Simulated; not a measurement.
Runs of the program on AlIr. Symmetry: Pm-3m, No. 221, cubic system. Conventional cell: a = 2.995 Å, b = 2.995 Å, c = 2.995 Å, α = 90.00°, β = 90.00°, γ = 90.00°. Ir (site symmetry m-3m) has 8 Al at 2.59 Å as nearest neighbours. Al (site symmetry m-3m) has 8 Ir at 2.59 Å as nearest neighbours. The cell comes from a database or a generator and needn't be the stable form of this composition.

```csv
task,level,spin,k mesh,cutoff (eV),atoms under strain,q mesh,points for each segment of the path,gap on the mesh (eV),pressure (GPa),V0 of scaled cells (Å³/atom),B0 (GPa)
equation of state,LDA,off,9 × 9 × 9,420,-,-,-,-,-,13.08,259
equation of state,r2SCAN,off,9 × 9 × 9,500,-,-,-,-,-,13.39,251
elastic constants,PBEsol,off,8 × 8 × 8,420,clamped,-,-,none,(a),-,-
phonons,PBEsol,off,8 × 8 × 8,420,-,2 × 2 × 2,8,none,-,-,-
band structure,PBEsol,"SOC, no magnetisation",9 × 9 × 9,420,-,-,14,none,(b),-,-
```

Alike in all rows: potentials or basis built-in PAW; cell as given; smearing fermi-dirac 0.05 eV.

Q: Fill in the values left out.

A: (a) -1.3; (b) -1.4.

Caveats: the PAW data sets come from PBE, with cores solved anew for the run's functional, which leaves a small shift of forces and pressure (some runs); the PAW data sets were made with another functional, which shifts forces and pressure a little (some runs); elastic constants of metals need much finer meshes, so these are rough (some runs).

A k mesh can miss the band edges, and rows without SOC leave out spin-orbit coupling on Ir.

A gap of «none» marks a metal or a gap under the smearing width.

Wall time of the runs: PBEsol elastic-constant run (2 atoms), 4.3 s on 2 threads; PBEsol band structure with spin-orbit coupling (2 atoms), 5.4 s on 2 threads; LDA equation of state (2 atoms), 7 s on one thread; r2SCAN equation of state (2 atoms), 15 s on one thread; PBEsol phonon run, 19 s on 2 threads. They ran on Arm Neoverse V2 or Intel Xeon at 2.3 GHz. Each time covers all that its run computed. The hosts were shared, and the program was a development build.
